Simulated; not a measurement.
**InSb: a line through a two-coordinate scan**

One line of a two-coordinate grid on InSb (Imm2, No. 44; 2 atoms in the cell): volume per atom is varied, at stretch along c over the lengths across it = 1.062.

Computed with an electronic-structure code (DFT PBE, scalar-relativistic, plane waves, PAW, unless a step's input says otherwise).

2 further runs of the same task are left out: 2 set aside as unsound or not needed. Runs told in other sessions of the task aren't counted.

**1. The system as given**

Symmetry: Imm2, No. 44, orthorhombic system. Conventional cell: a = 5.582 Å, b = 6.123 Å, c = 3.304 Å, α = 90.00°, β = 90.00°, γ = 90.00°. Around In (site symmetry mm2) lie 6 Sb at 3.06 to 3.25 Å and 2 In at 3.30 Å. Sb (site symmetry mm2) is surrounded by 6 In at 3.06 to 3.25 Å and 2 Sb at 3.30 Å.

Coordinates:

```cif
data_structure
_symmetry_space_group_name_H-M 'P 1'
_symmetry_Int_Tables_number 1
_cell_length_a 4.4603
_cell_length_b 4.4603
_cell_length_c 4.4603
_cell_angle_alpha 102.523
_cell_angle_beta 93.301
_cell_angle_gamma 136.517
_cell_volume 56.47
loop_
_atom_site_label
_atom_site_type_symbol
_atom_site_fract_x
_atom_site_fract_y
_atom_site_fract_z
_atom_site_occupancy
In1 In 0.62306 0.12306 0.50000 1
Sb1 Sb 0.12611 0.12611 0.00000 1
```

It goes back to an entry of the Materials Project, which need not be the stable form.

This cell was relaxed beforehand with the same method: volume 28.24 Å³/atom, gap on the mesh none (metal).

**2. The scan**

The energy is mapped over volume and the cell's shape.

The axes are (1) volume per atom: 5 values from 24.85 to 31.63 Å³; (2) stretch along c over the lengths across it, relative to the relaxed cell: 5 values from 0.886 to 1.128.

Nothing else is relaxed (fractional coordinates fixed). Energies count from the relaxed crystal. Points are written as (first, second).

**3. Point (24.85 Å³, 1.062)**

The input, input.yaml:

```yaml
crystal:
  lattice:
    - [-2.62147352, 2.875692355, 1.6481283215]
    - [2.62147352, -2.875692355, 1.6481283215]
    - [2.62147352, 2.875692355, -1.6481283215]
  atoms:
    - { symbol: In, position: [0.6230638026, 0.1230638026, 0.5] }
    - { symbol: Sb, position: [0.1261101974, 0.1261101974, 0.0] }
basis:
  ecutwfc: 420
kpoints:
  mp_grid: { grid: [18, 18, 18] }
hamiltonian:
  xc: pbe
  pseudopotentials: { kind: paw, paw: { folder: soft_1 } }
scf:
  occupations: { method: gaussian, width: 0.15 }
output:
  forces: true
  stress: true
  eigenvalues: true
```

Run with:

```bash
$ dft run input.yaml --threads 2 --pin off --max-ram 4096MiB --backend cpu --events-out ev --progress --plain --runs-dir out
```

Standard output (excerpt; [...] marks lines left out):

```text
Warning: RAYON_NUM_THREADS=2 ignored (pool sized by the plan → 2); use --threads N
[...]
Pseudopotentials: kind: paw
Pseudopotential: In, paw, valence charge 13, recommended cutoff 420 eV (normal), <dir>
Pseudopotential: Sb, paw, valence charge 15, recommended cutoff 420 eV (normal), <dir>
Functional definition: PBE
[...]
Crystal: 2 atoms, lattice volume = 49.698 Å³
Basis set: ecut = 420 eV, 965 PW (Γ), exchange–correlation on 60×60×60 points (8 copies of the dense FFT grid, shifted against one another)
Bands: 18, of which v1, the nominal top of the filled ones, is band 14 counted from 1 (13 counted from 0)
Symmetry: 4 space group operations
Space group: Imm2 (ITA 44), of the structure as read, at distance tolerance 3.7e-5 Å
k-points: 865 of 5832 (time reversal used)
[...]
SCF iter   1: F=—  HF=-12082.329443 eV  |F-HF|=—  |Δ(HF+E_count)|=         —  Δρ=1.84e-2  dr2=1.48e-1  ethr=3.10e-3  ⟨swp⟩=5.8  Hψ=80774  notcnv=0
[...]
SCF iter   7: F=-12082.300597 eV  HF=-12082.300597 eV  |F-HF|=3.77e-9  |Δ(HF+E_count)|=   9.49e-8  Δρ=7.41e-6  dr2=4.25e-8  ethr=3.57e-10  ⟨swp⟩=5.0  Hψ=71107  notcnv=0
[...]
SCF converged after 7 iterations
Free energy (F): -12082.300597 eV
[...]
E sigma→0 (E₀):  -12082.296334 eV
Entropy (-TS):   -0.008525 eV (-4.263 meV/atom)
Fermi energy:    12.087728 eV
[...]
--- Forces (eV/Å), atoms counted from 1 ---
  atom   1  In     0.00000000     0.00000000     0.00193514
  atom   2  Sb     0.00000000     0.00000000    -0.00193503
[...]
--- Stress (GPa, compression-positive) ---
        7.978360       0.000000       0.000000
        0.000000      12.067271       0.000000
        0.000000       0.000000       5.563186
  P = ⅓ Tr σ = 8.5363 GPa (85.363 kbar)
--- Band table (eV; the first three rows and the last of 865) ---
  k-point 0: bands = ["-17.0289", "-16.9703", "-16.9506", "-16.9497", "-16.9402", "-2.8591", "-2.6865", "-2.6692", "-2.6072", "-2.5795", "-0.1115", "9.8974", "10.0280", "10.2818", "15.5616", "15.8065", "18.8059", "19.8234"]
[...]
```

Run time: 62 s. Hardware: 2 threads of Arm Neoverse N1, shared host; peak memory 0.96 GiB.

On the map this point reads 91 meV/atom.

**4. Changed: starting moments, mp_grid.shift [0.5, 0.5, 0.5], spin_polarized true, ecutwfc left out**

The input, input.yaml:

```yaml
crystal:
  lattice:
    - [-2.62147352, 2.875692355, 1.6481283215]
    - [2.62147352, -2.875692355, 1.6481283215]
    - [2.62147352, 2.875692355, -1.6481283215]
  atoms:
    - { symbol: In, position: [0.6230638026, 0.1230638026, 0.5], spin: 3.0 }
    - { symbol: Sb, position: [0.1261101974, 0.1261101974, 0.0], spin: 2.0 }
kpoints:
  mp_grid: { grid: [18, 18, 18], shift: [0.5, 0.5, 0.5] }
hamiltonian:
  xc: pbe
  pseudopotentials: { kind: paw, paw: { folder: soft_1 } }
scf:
  occupations: { method: gaussian, width: 0.15 }
output:
  forces: true
  eigenvalues: true
  stress: true
magnetization:
  spin_polarized: true
```

Run with:

```bash
$ dft run input.yaml --threads 2 --pin off --max-ram 4096MiB --backend cpu --events-out ev --progress --plain --runs-dir out
```

Standard output (excerpt; [...] marks lines left out):

```text
Warning: RAYON_NUM_THREADS=2 ignored (pool sized by the plan → 2); use --threads N
[...]
[... 4 set-up lines as earlier in the session ...]
[...]
Crystal: 2 atoms, lattice volume = 49.698 Å³
Basis set: ecut = 420 eV, 965 PW (Γ), exchange–correlation on 60×60×60 points (8 copies of the dense FFT grid, shifted against one another)
Bands: 21, of which v1, the nominal top of the filled ones, is band 14 counted from 1 (13 counted from 0)
[... 2 set-up lines as earlier in the session ...]
Magnetic group: BNS 44.229 (UNI 327), of the structure as read, at distance tolerance 3.7e-5 Å
k-points: 864 of 5832 (time reversal used)
[...]
Starting moments: Σ|m| = 5 μB on 2 of 2 sites
[...]
WARN: the starting moments were not kept: the SCF closed with an absolute magnetisation of 2.6e-6 μB, where they sum to 5 μB in size (2 sites). That is at most 0.1 of that sum. Measured as dr2_m measures the in/out step, that magnetisation stands 7.6e-13 eV from none, at or under the [...]
SCF converged after 13 iterations
Magnetization: -0.0000 μB (14.0000 up, 14.0000 down)
Absolute magnetization: 0.0000 μB (∫|ρ↑−ρ↓|, with the PAW one-centre terms)
Spin contamination: 0.0000 ħ² per cell (⟨S²⟩ above its minimum at these occupations)
Per-site moments (μB) at R_I (Å): [(3.4497435946718693e-7, 1.186230328540743), (-7.315462162654743e-7, 1.186230328540743)]
Free energy (F): -12082.299400 eV
[...]
E sigma→0 (E₀):  -12082.294572 eV
Entropy (-TS):   -0.009655 eV (-4.828 meV/atom)
Fermi energy:    12.085389 eV
[...]
--- Forces (eV/Å), atoms counted from 1 ---
  atom   1  In     0.00000000     0.00000000     0.00188436
  atom   2  Sb     0.00000000     0.00000000    -0.00188441
[...]
--- Stress (GPa, compression-positive) ---
        8.020239       0.000000       0.000000
        0.000000      12.043812       0.000000
        0.000000       0.000000       5.524602
  P = ⅓ Tr σ = 8.5296 GPa (85.296 kbar)
--- Band table (eV; the first three rows and the last of 1728) ---
[... band rows left out ...]
[...]
```

Wall time 4 min (2 threads of Arm Neoverse N1, shared host); peak memory 1.6 GiB.

| run | ending | energy change | pressure (GPa) | gap (eV) | force (eV/Å) | cycles | time |
| --- | --- | --- | --- | --- | --- | --- | --- |
| step 3 | converged | 0 | 8.5 | 0.00 | 0.00 | 7 | 62 s |
| variant | converged | +0.6 meV/atom | 8.5 | 0.00 | 0.00 | 13 | 4 min |

Changing the spin polarisation and k-point mesh moves the energy by +0.6 meV/atom. The moments died out, so spin adds nothing to this shift. Cost: 13 SCF cycles against 7, 4 min against 62 s.

**5. The run at (26.54 Å³, 1.062)**

Changes to input.yaml since step 3:

```diff
@@ -2,5 +2,5 @@
   lattice:
-    - [-2.62147352, 2.875692355, 1.6481283215]
-    - [2.62147352, -2.875692355, 1.6481283215]
-    - [2.62147352, 2.875692355, -1.6481283215]
+    - [-2.6797390533, 2.9396082204, 1.6847600383]
+    - [2.6797390533, -2.9396082204, 1.6847600383]
+    - [2.6797390533, 2.9396082204, -1.6847600383]
   atoms:
```

Run with:

```bash
$ dft run input.yaml --threads 2 --pin off --max-ram 4096MiB --backend cpu --events-out ev --progress --plain --runs-dir out
```

Standard output (excerpt; [...] marks lines left out):

```text
Warning: RAYON_NUM_THREADS=2 ignored (pool sized by the plan → 2); use --threads N
[...]
[... 4 set-up lines as earlier in the session ...]
[...]
Crystal: 2 atoms, lattice volume = 53.086 Å³
Basis set: ecut = 420 eV, 1065 PW (Γ), exchange–correlation on 60×60×60 points (8 copies of the dense FFT grid, shifted against one another)
Bands: 18, of which v1, the nominal top of the filled ones, is band 14 counted from 1 (13 counted from 0)
[... 1 set-up line as earlier in the session ...]
Space group: Imm2 (ITA 44), of the structure as read, at distance tolerance 3.8e-5 Å
k-points: 865 of 5832 (time reversal used)
[...]
SCF iter   1: F=—  HF=-12082.460748 eV  |F-HF|=—  |Δ(HF+E_count)|=         —  Δρ=1.73e-2  dr2=1.52e-1  ethr=3.10e-3  ⟨swp⟩=5.8  Hψ=79831  notcnv=0
[...]
SCF iter   7: F=-12082.426664 eV  HF=-12082.426664 eV  |F-HF|=2.10e-9  |Δ(HF+E_count)|=   2.25e-7  Δρ=7.61e-6  dr2=5.22e-8  ethr=3.57e-10  ⟨swp⟩=7.4  Hψ=74036  notcnv=0
[...]
SCF converged after 7 iterations
Free energy (F): -12082.426664 eV
[...]
E sigma→0 (E₀):  -12082.422291 eV
Entropy (-TS):   -0.008746 eV (-4.373 meV/atom)
Fermi energy:    10.990496 eV
[...]
--- Forces (eV/Å), atoms counted from 1 ---
  atom   1  In     0.00000000     0.00000000     0.00094328
  atom   2  Sb     0.00000000     0.00000000    -0.00094298
[...]
--- Stress (GPa, compression-positive) ---
        3.182603       0.000000       0.000000
        0.000000       6.401411       0.000000
        0.000000       0.000000       1.434548
  P = ⅓ Tr σ = 3.6729 GPa (36.729 kbar)
--- Band table (eV; the first three rows and the last of 865) ---
  k-point 0: bands = ["-18.0152", "-17.9667", "-17.9516", "-17.9402", "-17.9332", "-3.7964", "-3.6409", "-3.6308", "-3.5868", "-3.5618", "-0.6784", "8.7154", "9.0147", "9.3564", "14.4621", "14.5784", "17.4876", "18.3839"]
[...]
```

It took 62 s on 2 threads of Arm Neoverse N1, shared host; peak memory 1 GiB.

On the map this point reads 28 meV/atom.

**6. Grid point (28.24 Å³, 1.062)**

Changes to input.yaml since step 5:

```diff
@@ -2,5 +2,5 @@
   lattice:
-    - [-2.6797390533, 2.9396082204, 1.6847600383]
-    - [2.6797390533, -2.9396082204, 1.6847600383]
-    - [2.6797390533, 2.9396082204, -1.6847600383]
+    - [-2.7355789496, 3.0008632213, 1.7198667498]
+    - [2.7355789496, -3.0008632213, 1.7198667498]
+    - [2.7355789496, 3.0008632213, -1.7198667498]
   atoms:
```

Run with:

```bash
$ dft run input.yaml --threads 2 --pin off --max-ram 4096MiB --backend cpu --events-out ev --progress --plain --runs-dir out
```

Standard output (excerpt; [...] marks lines left out):

```text
Warning: RAYON_NUM_THREADS=2 ignored (pool sized by the plan → 2); use --threads N
[...]
[... 4 set-up lines as earlier in the session ...]
[...]
Crystal: 2 atoms, lattice volume = 56.474 Å³
Basis set: ecut = 420 eV, 1099 PW (Γ), exchange–correlation on 60×60×60 points (8 copies of the dense FFT grid, shifted against one another)
Bands: 18, of which v1, the nominal top of the filled ones, is band 14 counted from 1 (13 counted from 0)
[... 2 set-up lines as earlier in the session ...]
k-points: 865 of 5832 (time reversal used)
[...]
SCF iter   1: F=—  HF=-12082.504496 eV  |F-HF|=—  |Δ(HF+E_count)|=         —  Δρ=1.64e-2  dr2=1.57e-1  ethr=3.10e-3  ⟨swp⟩=5.9  Hψ=79563  notcnv=0
[...]
SCF iter   7: F=-12082.466001 eV  HF=-12082.466001 eV  |F-HF|=5.51e-9  |Δ(HF+E_count)|=   3.29e-7  Δρ=8.37e-6  dr2=6.27e-8  ethr=3.57e-10  ⟨swp⟩=7.4  Hψ=77903  notcnv=0
[...]
SCF converged after 7 iterations
Free energy (F): -12082.466001 eV
[...]
E sigma→0 (E₀):  -12082.461547 eV
Entropy (-TS):   -0.008907 eV (-4.454 meV/atom)
Fermi energy:    10.029496 eV
[...]
--- Forces (eV/Å), atoms counted from 1 ---
  atom   1  In     0.00000000     0.00000000     0.00009549
  atom   2  Sb     0.00000000     0.00000000    -0.00009526
[...]
--- Stress (GPa, compression-positive) ---
       -0.178181       0.000000       0.000000
        0.000000       2.315357       0.000000
        0.000000       0.000000      -1.399446
  P = ⅓ Tr σ = 0.2459 GPa (2.459 kbar)
--- Band table (eV; the first three rows and the last of 865) ---
  k-point 0: bands = ["-18.8938", "-18.8523", "-18.8417", "-18.8219", "-18.8169", "-4.6369", "-4.4951", "-4.4896", "-4.4605", "-4.4378", "-1.1848", "7.5607", "8.2374", "8.5411", "13.2749", "13.7155", "16.3105", "17.0960"]
[...]
```

It took 68 s on 2 threads of Arm Neoverse N1, shared host; peak memory 1 GiB.

On the map this point reads 9 meV/atom.

**7. Point (29.93 Å³, 1.062)**

Changes to input.yaml since step 6:

```diff
@@ -2,5 +2,5 @@
   lattice:
-    - [-2.7355789496, 3.0008632213, 1.7198667498]
-    - [2.7355789496, -3.0008632213, 1.7198667498]
-    - [2.7355789496, 3.0008632213, -1.7198667498]
+    - [-2.7892209088, 3.0597071389, 1.7535916116]
+    - [2.7892209088, -3.0597071389, 1.7535916116]
+    - [2.7892209088, 3.0597071389, -1.7535916116]
   atoms:
```

Run with:

```bash
$ dft run input.yaml --threads 2 --pin off --max-ram 4096MiB --backend cpu --events-out ev --progress --plain --runs-dir out
```

Standard output (excerpt; [...] marks lines left out):

```text
Warning: RAYON_NUM_THREADS=2 ignored (pool sized by the plan → 2); use --threads N
[...]
[... 4 set-up lines as earlier in the session ...]
[...]
Crystal: 2 atoms, lattice volume = 59.862 Å³
Basis set: ecut = 420 eV, 1183 PW (Γ), exchange–correlation on 64×64×64 points (8 copies of the dense FFT grid, shifted against one another)
Bands: 18, of which v1, the nominal top of the filled ones, is band 14 counted from 1 (13 counted from 0)
[... 1 set-up line as earlier in the session ...]
Space group: Imm2 (ITA 44), of the structure as read, at distance tolerance 3.9e-5 Å
k-points: 865 of 5832 (time reversal used)
[...]
SCF iter   1: F=—  HF=-12082.486465 eV  |F-HF|=—  |Δ(HF+E_count)|=         —  Δρ=1.57e-2  dr2=1.62e-1  ethr=3.10e-3  ⟨swp⟩=5.9  Hψ=79252  notcnv=0
[...]
SCF iter   7: F=-12082.444229 eV  HF=-12082.444229 eV  |F-HF|=2.31e-8  |Δ(HF+E_count)|=   3.97e-7  Δρ=8.79e-6  dr2=6.94e-8  ethr=3.57e-10  ⟨swp⟩=7.4  Hψ=73613  notcnv=0
[...]
SCF converged after 7 iterations
Free energy (F): -12082.444229 eV
[...]
E sigma→0 (E₀):  -12082.439483 eV
Entropy (-TS):   -0.009492 eV (-4.746 meV/atom)
Fermi energy:    9.180502 eV
[...]
--- Forces (eV/Å), atoms counted from 1 ---
  atom   1  In     0.00000000     0.00000000    -0.00059046
  atom   2  Sb     0.00000000     0.00000000     0.00059097
[...]
--- Stress (GPa, compression-positive) ---
       -2.522559       0.000000       0.000000
        0.000000      -0.621576       0.000000
        0.000000       0.000000      -3.342879
  P = ⅓ Tr σ = -2.1623 GPa (-21.623 kbar)
--- Band table (eV; the first three rows and the last of 865) ---
  k-point 0: bands = ["-19.6798", "-19.6433", "-19.6369", "-19.6104", "-19.6069", "-5.3949", "-5.2642", "-5.2617", "-5.2449", "-5.2241", "-1.6413", "6.5386", "7.5477", "7.8177", "12.2198", "12.9522", "15.2531", "15.9391"]
[...]
```

Wall time 71 s (2 threads of Arm Neoverse N1, shared host); peak memory 1.1 GiB.

That is 20 meV/atom from the zero.

**8. Grid point (31.63 Å³, 1.062)**

Changes to input.yaml since step 7:

```diff
@@ -2,5 +2,5 @@
   lattice:
-    - [-2.7892209088, 3.0597071389, 1.7535916116]
-    - [2.7892209088, -3.0597071389, 1.7535916116]
-    - [2.7892209088, 3.0597071389, -1.7535916116]
+    - [-2.8409085818, 3.1164072524, 1.7860878077]
+    - [2.8409085818, -3.1164072524, 1.7860878077]
+    - [2.8409085818, 3.1164072524, -1.7860878077]
   atoms:
```

Run with:

```bash
$ dft run input.yaml --threads 2 --pin off --max-ram 4096MiB --backend cpu --events-out ev --progress --plain --runs-dir out
```

Standard output (excerpt; [...] marks lines left out):

```text
Warning: RAYON_NUM_THREADS=2 ignored (pool sized by the plan → 2); use --threads N
[...]
[... 4 set-up lines as earlier in the session ...]
[...]
Crystal: 2 atoms, lattice volume = 63.252 Å³
Basis set: ecut = 420 eV, 1247 PW (Γ), exchange–correlation on 64×64×64 points (8 copies of the dense FFT grid, shifted against one another)
Bands: 18, of which v1, the nominal top of the filled ones, is band 14 counted from 1 (13 counted from 0)
[... 1 set-up line as earlier in the session ...]
Space group: Imm2 (ITA 44), of the structure as read, at distance tolerance 4.0e-5 Å
k-points: 865 of 5832 (time reversal used)
[...]
SCF iter   1: F=—  HF=-12082.425047 eV  |F-HF|=—  |Δ(HF+E_count)|=         —  Δρ=1.50e-2  dr2=1.68e-1  ethr=3.10e-3  ⟨swp⟩=5.9  Hψ=78705  notcnv=0
[...]
SCF iter   8: F=-12082.379657 eV  HF=-12082.379657 eV  |F-HF|=5.71e-9  |Δ(HF+E_count)|=   4.80e-8  Δρ=3.59e-6  dr2=1.26e-8  ethr=3.57e-10  ⟨swp⟩=6.2  Hψ=65239  notcnv=0
[...]
SCF converged after 8 iterations
Free energy (F): -12082.379657 eV
[...]
E sigma→0 (E₀):  -12082.374472 eV
Entropy (-TS):   -0.010370 eV (-5.185 meV/atom)
Fermi energy:    8.422418 eV
[...]
--- Forces (eV/Å), atoms counted from 1 ---
  atom   1  In     0.00000000     0.00000000    -0.00115170
  atom   2  Sb     0.00000000     0.00000000     0.00115186
[...]
--- Stress (GPa, compression-positive) ---
       -4.124102       0.000000       0.000000
        0.000000      -2.709233       0.000000
        0.000000       0.000000      -4.682847
  P = ⅓ Tr σ = -3.8387 GPa (-38.387 kbar)
--- Band table (eV; the first three rows and the last of 865) ---
  k-point 0: bands = ["-20.3871", "-20.3540", "-20.3514", "-20.3190", "-20.3168", "-6.0819", "-5.9605", "-5.9597", "-5.9533", "-5.9339", "-2.0564", "5.6283", "6.9313", "7.1714", "11.2755", "12.2716", "14.2977", "14.8952"]
[...]
```

It took 81 s on 2 threads of Arm Neoverse N1, shared host; peak memory 1.1 GiB.

On the map this point reads 52 meV/atom.

**9. What came out**

```
volume per atom (Å³)  step  energy (meV/atom)  slope (meV/atom per Å³)  pressure (GPa)
               24.85     3                 91                      −53             8.5
               26.54     5                 28                      −23             3.7
               28.24     6                  9                       −2             0.2
               29.93     7                 20                       13            −2.2
               31.63     8                 52                       24            −3.8
```

Energies count from the relaxed crystal. Slopes come from the forces (and the stress, where the cell changes), not from differences of energies.

| run | outcome |
| --- | --- |
| step 4, run with starting moments, mp_grid.shift [0.5, 0.5, 0.5], spin_polarized true, ecutwfc left out (against step 3) | +0.6 meV/atom |

What this shows: Of the points computed the energy is lowest at 28.24 Å³, 9 meV/atom from the zero. Energies and slopes round the minimum, fitted together, put the minimum at 28.381 Å³, with a curvature of about 10 meV/atom per (Å³)². V·d²E/dV² there is about 47 GPa, a bulk modulus under this line's constraint. The well is lopsided: two grid steps out, the energy rises by 83 meV/atom towards smaller values and 43 meV/atom towards larger ones. The highest point computed, at 24.85 Å³, lies 83 meV/atom above the lowest. This is one cut through a surface in two coordinates; the map's lowest point lies off it. The runs treat Sb without spin-orbit coupling.
